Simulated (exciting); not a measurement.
# YZn (Pm-3m) in exciting: single point with PBE

Aim: the single point of YZn with PBE.

All numbers are computed with exciting sodium; they aren't measurements. Logs are shortened: lines on timing, memory, paths and dates and some standing lists are left out, and cuts for length are marked.

**1. Starting point**

The structure is cubic, space group Pm-3m (No. 221). The conventional cell has a = 3.560 Å, b = 3.560 Å, c = 3.560 Å, α = 90.00°, β = 90.00°, γ = 90.00°. Y (site symmetry m-3m) has 8 Zn at 3.08 Å as nearest neighbours. Zn (site symmetry m-3m) has 8 Y at 3.08 Å as nearest neighbours.

**2. Single point, PBE**

input.xml reads:

```xml
<input>
  <title>YZn</title>
  <structure speciespath="./" tshift="false">
    <crystal scale="1">
      <basevect>6.727425003668 0.000000000000 0.000000000000</basevect>
      <basevect>0.000000000000 6.727425003668 0.000000000000</basevect>
      <basevect>0.000000000000 0.000000000000 6.727425003668</basevect>
    </crystal>
    <species speciesfile="Y.xml" rmt="2.3">
      <atom coord="0.000000000000 0.000000000000 0.000000000000"/>
    </species>
    <species speciesfile="Zn.xml" rmt="2">
      <atom coord="0.500000000000 0.500000000000 0.500000000000"/>
    </species>
  </structure>
  <groundstate do="fromscratch" ngridk="8 8 8" rgkmax="9" gmaxvr="14" lmaxapw="10" lmaxmat="10" lmaxvr="8" xctype="GGA_PBE" stype="Gaussian" swidth="0.00367493" nempty="14" ValenceRelativity="iora*" epsengy="1e-05" epspot="1e-05" maxscl="60" tforce="true" outputlevel="high"/>
</input>
```

Potentials or basis: all-electron LAPW+lo, shipped species files, valence relativity iora*.

Started as:

```
OMP_NUM_THREADS=1 exciting_smp
```

INFO.OUT:

```text
================================================================================
EXCITING SODIUM started
[... 10 lines left out ...]

 Lattice vectors (cartesian) :
      6.7274250037      0.0000000000      0.0000000000
      0.0000000000      6.7274250037      0.0000000000
      0.0000000000      0.0000000000      6.7274250037

 Reciprocal lattice vectors (cartesian) :
      0.9339658642      0.0000000000      0.0000000000
      0.0000000000      0.9339658642      0.0000000000
      0.0000000000      0.0000000000      0.9339658642

 Unit cell volume                           :     304.4714637008
 Brillouin zone volume                      :       0.8146911715

 Species :    1 (Y)
     parameters loaded from                 :    Y.xml
     name                                   :    yttrium
     nuclear charge                         :     -39.00000000
     electronic charge                      :      39.00000000
     atomic mass                            :  162065.45020000
     muffin-tin radius                      :       2.30000000
     # of radial points in muffin-tin       :     400

     atomic positions (lattice) :
       1 :   0.00000000  0.00000000  0.00000000

 Species :    2 (Zn)
     parameters loaded from                 :    Zn.xml
     name                                   :    zinc
     nuclear charge                         :     -30.00000000
     electronic charge                      :      30.00000000
     atomic mass                            :  119198.67800000
     muffin-tin radius                      :       2.00000000
     # of radial points in muffin-tin       :     350

     atomic positions (lattice) :
       1 :   0.50000000  0.50000000  0.50000000

 Total number of atoms per unit cell        :       2

 Spin treatment                             :    spin-unpolarised

 Number of Bravais lattice symmetries       :      48
 Number of crystal symmetries               :      48

 k-point grid                               :       8    8    8
 Total number of k-points                   :      35
 k-point set is reduced with crystal symmetries

 R^MT_min * |G+k|_max (rgkmax)              :       9.00000000
 Species with R^MT_min                      :       2 (Zn)
 Maximum |G+k| for APW functions            :       4.50000000
 Maximum |G| for potential and density      :      14.00000000
 Polynomial order for pseudochg. density    :       9

 G-vector grid sizes                        :      30    30    30
 Total number of G-vectors                  :   13997

 Maximum angular momentum used for
     APW functions                          :      10
     computing H and O matrix elements      :      10
     potential and density                  :       8
     inner part of muffin-tin               :       2

 Total nuclear charge                       :     -69.00000000
 Total electronic charge                    :      69.00000000
 Total core charge                          :      40.00000000
 Total valence charge                       :      29.00000000

 Effective Wigner radius, r_s               :       1.01750441

 Number of empty states                     :      14
 Total number of valence states             :      29

 Maximum Hamiltonian size                   :     505
 Maximum number of plane-waves              :     480
 Total number of local-orbitals             :      25

 Exchange-correlation type                  :      20
     Perdew-Burke-Ernzerhof, Phys. Rev. Lett. 77, 3865 (1996)
     Generalised gradient approximation (GGA)

 Smearing scheme                            :    Gaussian
 Smearing width                             :       0.00367493

 Using multisecant Broyden potential mixing
[... 6 lines left out ...]
* Groundstate module started                                                   *
********************************************************************************
 Output level for this task is set to high

++++++++++++++++++++++++++++++++++++++++++++++++++++++++++++++++++++++++++++++++
[... 5 lines left out ...]
+ SCF iteration number :    1                                                  +
++++++++++++++++++++++++++++++++++++++++++++++++++++++++++++++++++++++++++++++++
 Total energy                               :     -5175.99876204
 _______________________________________________________________
 Fermi energy                               :         0.27763709
 Kinetic energy                             :      5324.92925656
 Coulomb energy                             :    -10319.81206165
 Exchange energy                            :      -177.69811604
 Correlation energy                         :        -3.41784091
 Sum of eigenvalues                         :     -3025.64985644
 Effective potential energy                 :     -8350.57911301
 Coulomb potential energy                   :     -8114.83484924
 xc potential energy                        :      -235.74426377
 Hartree energy                             :      1642.51917390
 Electron-nuclear energy                    :    -11399.87319703
 Nuclear-nuclear energy                     :      -562.45803851
 Madelung energy                            :     -6262.39463703
 Core-electron kinetic energy               :         0.00000000

 DOS at Fermi energy (states/Ha/cell)       :        76.94547101

 Electron charges :
     core                                   :        40.00000000
     core leakage                           :         0.00094491
     valence                                :        29.00000000
     interstitial                           :         4.76821708
     charge in muffin-tin spheres :
                  atom     1     Y          :        36.22456422
                  atom     2    Zn          :        28.00721870
     total charge in muffin-tins            :        64.23178292
     total charge                           :        69.00000000
[... 426 lines left out ...]
 Coulomb energy                             :    -10322.27843404
 Exchange energy                            :      -177.95945301
 Correlation energy                         :        -3.42052774
 Sum of eigenvalues                         :     -3026.77771863
 Effective potential energy                 :     -8348.57862869
 Coulomb potential energy                   :     -8112.48606517
 xc potential energy                        :      -236.09256352
 Hartree energy                             :      1647.33433036
 Electron-nuclear energy                    :    -11407.15472589
 Nuclear-nuclear energy                     :      -562.45803851
 Madelung energy                            :     -6266.03540146
 Core-electron kinetic energy               :         0.00000000

 DOS at Fermi energy (states/Ha/cell)       :        76.88051744

 Electron charges :
     core                                   :        40.00000000
     core leakage                           :         0.00090657
     valence                                :        29.00000000
     interstitial                           :         4.64030210
     charge in muffin-tin spheres :
                  atom     1     Y          :        36.22979955
                  atom     2    Zn          :        28.12989835
     total charge in muffin-tins            :        64.35969790
     total charge                           :        69.00000000

 RMS change in effective potential (target) :  0.120187E-07  ( 0.100000E-04)
 Absolute change in total energy   (target) :  0.843853E-05  ( 0.100000E-04)
 Charge distance                   (target) :  0.795467E-08  ( 0.100000E-04)
 Abs. change in max-nonIBS-force   (target) :   0.00000      ( 0.500000E-04)

++++++++++++++++++++++++++++++++++++++++++++++++++++++++++++++++++++++++++++++++
| Convergency criteria checked for the last 2 iterations                       +
| Convergence targets achieved. Performing final SCF iteration                 +
++++++++++++++++++++++++++++++++++++++++++++++++++++++++++++++++++++++++++++++++
 Total energy                               :     -5181.85750324
 _______________________________________________________________
 Fermi energy                               :         0.28353689
 Kinetic energy                             :      5321.80091058
 Coulomb energy                             :    -10322.27843312
 Exchange energy                            :      -177.95945296
 Correlation energy                         :        -3.42052774
 Sum of eigenvalues                         :     -3026.77771795
 Effective potential energy                 :     -8348.57862852
 Coulomb potential energy                   :     -8112.48606507
 xc potential energy                        :      -236.09256345
 Hartree energy                             :      1647.33432954
 Electron-nuclear energy                    :    -11407.15472415
 Nuclear-nuclear energy                     :      -562.45803851
 Madelung energy                            :     -6266.03540059
 Core-electron kinetic energy               :         0.00000000

 DOS at Fermi energy (states/Ha/cell)       :        76.88051777

 Electron charges :
     core                                   :        40.00000000
     core leakage                           :         0.00090657
     valence                                :        29.00000000
     interstitial                           :         4.64030211
     charge in muffin-tin spheres :
                  atom     1     Y          :        36.22979953
                  atom     2    Zn          :        28.12989835
     total charge in muffin-tins            :        64.35969789
     total charge                           :        69.00000000

++++++++++++++++++++++++++++++++++++++++++++++++++++++++++++++++++++++++++++++++
+ Self-consistent loop stopped                                                 +
++++++++++++++++++++++++++++++++++++++++++++++++++++++++++++++++++++++++++++++++
 STATE.OUT is written

--------------------------------------------------------------------------------
- Writing atomic positions and forces                                          -
--------------------------------------------------------------------------------

 Atomic positions (lattice) :
 atom     1   Y  :     0.00000000    0.00000000    0.00000000
 atom     2  Zn  :     0.50000000    0.50000000    0.50000000

 Total atomic forces including IBS (cartesian) :
 atom     1   Y  :     0.00000000    0.00000000   -0.00000000
 atom     2  Zn  :     0.00000000   -0.00000000    0.00000000

 Atomic force components including IBS (cartesian) :
 atom     1   Y  :    -0.00000000    0.00000000   -0.00000000   HF force
                 :     0.00000000   -0.00000000   -0.00000000   core correction
                 :     0.00000000    0.00000000   -0.00000000   IBS correction
 atom     2  Zn  :     0.00000000    0.00000000    0.00000000   HF force
                 :    -0.00000000    0.00000000    0.00000000   core correction
                 :     0.00000000   -0.00000000    0.00000000   IBS correction

********************************************************************************
* Groundstate module stopped                                                   *
********************************************************************************

================================================================================
| EXCITING SODIUM stopped                                                      =
================================================================================
```

Wall time 1.8 min (1 thread of AMD EPYC 7R32 (Zen 2), shared host); peak memory 0.14 GiB.

What came out:

```
Free energy                                       : -141005.5401 eV
Band gap on the k mesh                            : none (metal or under the smearing width)
All electrons inside the program's atomic spheres : Y 36.23; Zn 28.13 (radii Y 2.3, Zn 2.0 bohr)
Density of states at the Fermi level              : 2.83 states/eV per cell
```

Levels at points of the mesh, in eV from the Fermi level:
```
           k point  band 13  band 14  band 15  band 16  band 17  band 18
(0.00, 0.00, 0.00)    -6.86    -0.05    -0.05     4.28     4.28     4.28
(0.50, 0.00, 0.00)    -4.10    -3.38     0.39     1.41     1.41     4.39
(0.50, 0.50, 0.00)    -3.97    -0.18    -0.18     0.18     2.80     2.80
(0.50, 0.50, 0.50)    -1.91    -1.91    -1.91    -0.48     5.24     5.24
```

Caveat: the log's total energy holds no entropy term; the free energy is that total less TS from the occupations.
